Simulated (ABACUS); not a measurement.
# SiOs (Pm-3m) in ABACUS: further runs

The runs below take SiOs through single point, with PBE.

Everything below comes from runs of ABACUS 3.10.1. Logs are shortened: lines on timing, memory, paths and dates and some standing lists are left out, and cuts for length are marked.

## Step 1: Starting point

The structure is cubic, space group Pm-3m (No. 221). The conventional cell has a = 2.938 Å, b = 2.938 Å, c = 2.938 Å, α = 90.00°, β = 90.00°, γ = 90.00°. Around Os (site symmetry m-3m) lie 8 Si at 2.54 Å. Si (site symmetry m-3m) is surrounded by 8 Os at 2.54 Å.

The cell comes from a database or a generator and needn't be the stable form of this composition.

## Step 2: Single point, PBE

Input file INPUT:

```
INPUT_PARAMETERS
suffix              SiOs
calculation         scf
basis_type          lcao
pseudo_dir          ./
orbital_dir         ./
symmetry            1
dft_functional      pbe
ecutwfc             100
pseudo_rcut         10
nspin               1
nbands              14
ks_solver           genelpa
smearing_method     fd
smearing_sigma      0.00367493
scf_thr             1e-07
scf_nmax            100
mixing_type         broyden
mixing_beta         0.7
cal_force           1
cal_stress          1
out_mul             1
```

Input file STRU:

```
ATOMIC_SPECIES
Os 190.2300 Os.upf
Si 28.0850 Si.upf

NUMERICAL_ORBITAL
Os_confined-atom_7au_3s2p2d1f.orb
Si_confined-atom_7au_2s2p1d.orb

LATTICE_CONSTANT
1.8897261246

LATTICE_VECTORS
2.9377890000 0.0000000000 0.0000000000
0.0000000000 2.9377890000 0.0000000000
0.0000000000 0.0000000000 2.9377890000

ATOMIC_POSITIONS
Direct

Os
0.0
1
0.0000000000 0.0000000000 0.0000000000 1 1 1

Si
0.0
1
0.5000000000 0.5000000000 0.5000000000 1 1 1
```

Input file KPT:

```
K_POINTS
0
Gamma
9 9 9 0 0 0
```

Potentials or basis: PseudoDojo NC SR 0.4.1 PBE standard, DZP LCAO (the cutoffs set its grid).

Run with:

```sh
> OMP_NUM_THREADS=1 mpirun -np 4 abacus > log
```

running log:

```text
ABACUS v3.10.1

               Atomic-orbital Based Ab-initio Computation at UStc

 ------------------------------------------------------------------------------------

 READING GENERAL INFORMATION
                           global_out_dir = OUT.SiOs/
                           global_in_card = INPUT
                               pseudo_dir = ./
[... 8 lines left out ...]

 READING ATOM TYPE 1
                               atom label = Os
                      L=0, number of zeta = 3
                      L=1, number of zeta = 2
                      L=2, number of zeta = 2
                      L=3, number of zeta = 1
             number of atom for this type = 1

 READING ATOM TYPE 2
                               atom label = Si
                      L=0, number of zeta = 2
                      L=1, number of zeta = 2
                      L=2, number of zeta = 1
             number of atom for this type = 1

                        TOTAL ATOM NUMBER = 2
DIRECT COORDINATES
    atom                   x                   y                   z     mag                  vx                  vy                  vz
taud_Os1            0.0000000000        0.0000000000        0.0000000000  0.0000        0.0000000000        0.0000000000        0.0000000000
taud_Si1            0.5000000000        0.5000000000        0.5000000000  0.0000        0.0000000000        0.0000000000        0.0000000000

                          Volume (Bohr^3) = 171.103
                             Volume (A^3) = 25.3549

 Lattice vectors: (Cartesian coordinate: in unit of a_0)
             +2.93779                  +0                  +0
                   +0            +2.93779                  +0
                   +0                  +0            +2.93779
 Reciprocal vectors: (Cartesian coordinate: in unit of 2 pi/a_0)
            +0.340392                  -0                  +0
                   -0           +0.340392                  -0
                   +0                  -0           +0.340392
 The esolver type has been set to : ksdft_lcao

                PAO radial cut off (Bohr) = 10

 Read in pseudopotential file is Os.upf
                     pseudopotential type = NC
          exchange-correlation functional = PBE
                 nonlocal core correction = 1
                        valence electrons = 16
                                     lmax = 3
                           number of zeta = 4
                     number of projectors = 8
                           L of projector = 0
                           L of projector = 0
                           L of projector = 1
                           L of projector = 1
                           L of projector = 2
                           L of projector = 2
[... 200 lines left out ...]
                          real space grid = [ 36, 36, 36 ]
                 big cell numbers in grid = [ 12, 12, 12 ]
             meshcell numbers in big cell = [ 3, 3, 3 ]
                        extended fft grid = [ 16, 16, 16 ]
                dimension of extened grid = [ 45, 45, 45 ]
                            UnitCellTotal = 125
              Atom number in sub-FFT-grid = 2
    Local orbitals number in sub-FFT-grid = 39
                                ParaV.nnr = 48848
                                 init_chg = atomic

 LCAO ALGORITHM --------------- ION=   1  ELEC=   1--------------------------------

 Density error is 0.0439018362073
----------------------------------------------------------
     Energy           Rydberg                 eV
----------------------------------------------------------
 E_KohnSham     -210.8709927367      -2869.0470441358
 E_Harris       -211.1386735743      -2872.6890287730
 E_Fermi        1.5619705320         21.2516993439
----------------------------------------------------------
[... 69 lines left out ...]
 Density error is 1.98400244965e-08
----------------------------------------------------------
     Energy           Rydberg                 eV
----------------------------------------------------------
 E_KohnSham     -210.8715241836      -2869.0542748424
 E_KS(sigma->0) -210.8713583992      -2869.0520192293
 E_Harris       -210.8715232359      -2869.0542619470
 E_band         -6.4062717734        -87.1617990544
 E_one_elec     -42.9927657790       -584.9465873744
 E_Hartree      34.3295570354        467.0775854972
 E_xc           -44.7056240830       -608.2512201744
 E_Ewald        -157.5023597881      -2142.9295415646
 E_entropy(-TS) -0.0003315689        -0.0045112262
 E_descf        0.0000000000         0.0000000000
 E_exx          0.0000000000         0.0000000000
 E_Fermi        1.5560841709         21.1716112919
----------------------------------------------------------

 charge density convergence is achieved
 final etot is -2869.0542748 eV
 EFERMI = 21.171611292 eV

 STATE ENERGY(eV) AND OCCUPATIONS    NSPIN == 1
 1/35 kpoint (Cartesian) = 0.0000 0.0000 0.0000 (731 pws)
       1       -65.3080     0.00274348
       2       -24.6414     0.00274348
       3       -24.6414     0.00274348
       4       -24.6414     0.00274348
       5        6.79878     0.00274348
       6        15.3675     0.00274348
       7        15.3675     0.00274348
       8        20.4158     0.00274348
       9        20.4158     0.00274348
      10        20.4158     0.00274348
      11        23.1225    3.10993e-20
      12        23.1225    3.10993e-20
      13        23.1225    3.10993e-20
      14        30.3985    1.96978e-83
[... 66 lines left out ...]
       1       -65.3053      0.0329218
       2       -24.6726      0.0329218
       3       -24.6699      0.0329218
       4       -24.6357      0.0329218
       5        7.30415      0.0329218
       6        15.4749      0.0329218
       7        15.5067      0.0329218
       8        19.0798      0.0329218
       9        19.5979      0.0329218
      10        20.1515      0.0329218
      11        22.9193    2.17204e-17
      12        23.3066    9.39788e-21
      13        24.6439    2.27619e-32
      14        29.9566    1.63000e-78

[... levels at 29 further k points ...]

 correction force for each atom along direction 1 is -1.21123e-14
 correction force for each atom along direction 2 is -2.11871e-14
 correction force for each atom along direction 3 is 3.62723e-14
------------------------------------------------------------------------------------------
 TOTAL-FORCE (eV/Angstrom)
------------------------------------------------------------------------------------------
                       Os1         0.0000000000         0.0000000000         0.0000000000
                       Si1         0.0000000000         0.0000000000         0.0000000000
------------------------------------------------------------------------------------------

----------------------------------------------------------------
 TOTAL-STRESS (KBAR)
----------------------------------------------------------------
        80.2868942779         0.0000000000         0.0000000000
         0.0000000000        80.2868942779         0.0000000000
         0.0000000000         0.0000000000        80.2868942779
----------------------------------------------------------------
 TOTAL-PRESSURE: 80.286894 KBAR

 --------------------------------------------
 !FINAL_ETOT_IS -2869.0542748423895318 eV
 --------------------------------------------
```

mulliken.txt:

```text
 0
CALCULATE THE MULLIkEN ANALYSIS FOR EACH ATOM
 Total charge:	20
Decomposed Mulliken populations
[... 55 lines left out ...]
px                                     1             -0.0823
py                                     1              0.0062
SUM OVER M                                           -0.0646
SUM OVER M+Zeta                                       1.7928

dz^2                                   0              0.1235
dxz                                    0              0.2051
dyz                                    0              0.1839
dx^2-y^2                               0              0.1118
dxy                                    0              0.2194
SUM OVER M                                            0.8436
SUM OVER M+Zeta                                       0.8436

SUM OVER M+Zeta+L                                     4.0729

Total Charge on atom:                 Si              4.0729
```

It took 3.8 s on 4 MPI ranks of AMD EPYC 7B13 (Zen 3), shared host; peak memory 0.4 GiB.

Results:

```yaml
Free_energy: -2869.0543 eV
Pressure: 8.0 GPa
Band_gap_on_the_k_mesh: none (metal or under the smearing width)
Mulliken_charges: Os +0.07; Si -0.07 e
```

Caveat: the atomic orbitals were generated for these runs and aren't a published set; Mulliken charges move with the basis; the basis of atomic orbitals isn't converged, which shifts pressures, moduli and gaps.

## Step 3: Single point, PBE (atoms moved at random, drawn with an rms of 0.05 Å)

INPUT, as its differences from that of step 2:

```diff
@@ -22 +22,4 @@
 out_mul             1
+out_chg             1
+out_pot             2
+out_elf             1
```

STRU, as its differences from that of step 2:

```diff
@@ -22,3 +22,3 @@
 1
-0.0000000000 0.0000000000 0.0000000000 1 1 1
+0.0035010000 -0.0118650000 0.0240820000 1 1 1
 
@@ -27,2 +27,2 @@
 1
-0.5000000000 0.5000000000 0.5000000000 1 1 1
+0.5043870000 0.4873360000 0.4985790000 1 1 1
```

KPT is that of step 2.

Potentials or basis: PseudoDojo NC SR 0.4.1 PBE standard, DZP LCAO (the cutoffs set its grid).

Run with:

```sh
> OMP_NUM_THREADS=1 mpirun -np 4 abacus > log
```

It took 8.8 s on 4 MPI ranks of AMD EPYC 7B13 (Zen 3), shared host; peak memory 0.48 GiB.

Results (log left out):

| Quantity | Value |
| --- | --- |
| Free energy | -2869.0367 eV |
| Pressure | 8.7 GPa |
| Largest force | 0.472 eV/Å |
| Band gap on the k mesh | none (metal or under the smearing width) |
| Mulliken charges | Os +0.08; Si -0.08 e |

Forces on the atoms (eV/Å):
```
Os   0.017 -0.015 -0.471
Si  -0.017  0.015  0.471
```

Stress tensor (GPa, compression positive):
```
 8.81  0.00 -0.07
 0.00  8.79  0.06
-0.07  0.06  8.45
```

Levels at points of the mesh, in eV from the Fermi level:
```
           k point  band 7  band 8  band 9  band 10  band 11  band 12  band 13  band 14
(0.00, 0.00, 0.00)   -5.82   -0.78   -0.77    -0.77     1.97     1.97     1.99     9.19
```

Caveat: the atomic orbitals were generated for these runs and aren't a published set; Mulliken charges move with the basis; the basis of atomic orbitals isn't converged, which shifts pressures, moduli and gaps.

## Step 4: Single point, PBE

INPUT, as its differences from that of step 3:

```diff
@@ -22,4 +22 @@
 out_mul             1
-out_chg             1
-out_pot             2
-out_elf             1
```

Input file STRU:

```
ATOMIC_SPECIES
Os 190.2300 Os.upf
Si 28.0850 Si.upf

NUMERICAL_ORBITAL
Os_confined-atom_7au_4s3p3d1f.orb
Si_confined-atom_7au_3s3p2d1f.orb

LATTICE_CONSTANT
1.8897261246

LATTICE_VECTORS
2.9377890000 0.0000000000 0.0000000000
0.0000000000 2.9377890000 0.0000000000
0.0000000000 0.0000000000 2.9377890000

ATOMIC_POSITIONS
Direct

Os
0.0
1
0.0000000000 0.0000000000 0.0000000000 1 1 1

Si
0.0
1
0.5000000000 0.5000000000 0.5000000000 1 1 1
```

KPT is that of step 3.

Potentials or basis: PseudoDojo NC SR 0.4.1 PBE standard, TZDP LCAO (the cutoffs set its grid).

Run with:

```sh
> OMP_NUM_THREADS=1 mpirun -np 4 abacus > log
```

Run time: 7.5 s. Hardware: 4 MPI ranks of AMD EPYC 7B13 (Zen 3), shared host; peak memory 0.56 GiB.

Results (log left out):

```yaml
Free_energy: -2869.2469 eV
Pressure: 6.7 GPa
Band_gap_on_the_k_mesh: none (metal or under the smearing width)
Mulliken_charges: Os +0.22; Si -0.22 e
```

Levels at points of the mesh, in eV from the Fermi level:
```csv
k point,band 6,band 7,band 8,band 9,band 10,band 11,band 12,band 13,band 14
"(0.00, 0.00, 0.00)",-5.82,-5.82,-0.76,-0.76,-0.76,1.97,1.97,1.97,9.21
```

Caveat: the atomic orbitals were generated for these runs and aren't a published set; Mulliken charges move with the basis; the basis of atomic orbitals isn't converged, which shifts pressures, moduli and gaps. The run has no spin-orbit coupling, so splittings on Os are missing.

## Step 5: Summary

```csv
potentials or basis,cell,gap on the mesh (eV),pressure (GPa)
"PseudoDojo NC SR 0.4.1 PBE standard, DZP LCAO (the cutoffs set its grid)",as given,none,8.0
"PseudoDojo NC SR 0.4.1 PBE standard, DZP LCAO (the cutoffs set its grid)","atoms moved at random, drawn with an rms of 0.05 Å",none,8.7
"PseudoDojo NC SR 0.4.1 PBE standard, TZDP LCAO (the cutoffs set its grid)",as given,none,6.7
```

Alike in all rows: task single point; level PBE; no spin polarisation; k mesh 9 × 9 × 9; cutoff (eV) 1361; smearing fermi-dirac 0.05 eV.

Caveats: the atomic orbitals were generated for these runs and aren't a published set; the basis of atomic orbitals isn't converged, which shifts pressures, moduli and gaps.

Total energies depend on the potentials used, so only differences within one code and one set of settings carry meaning.
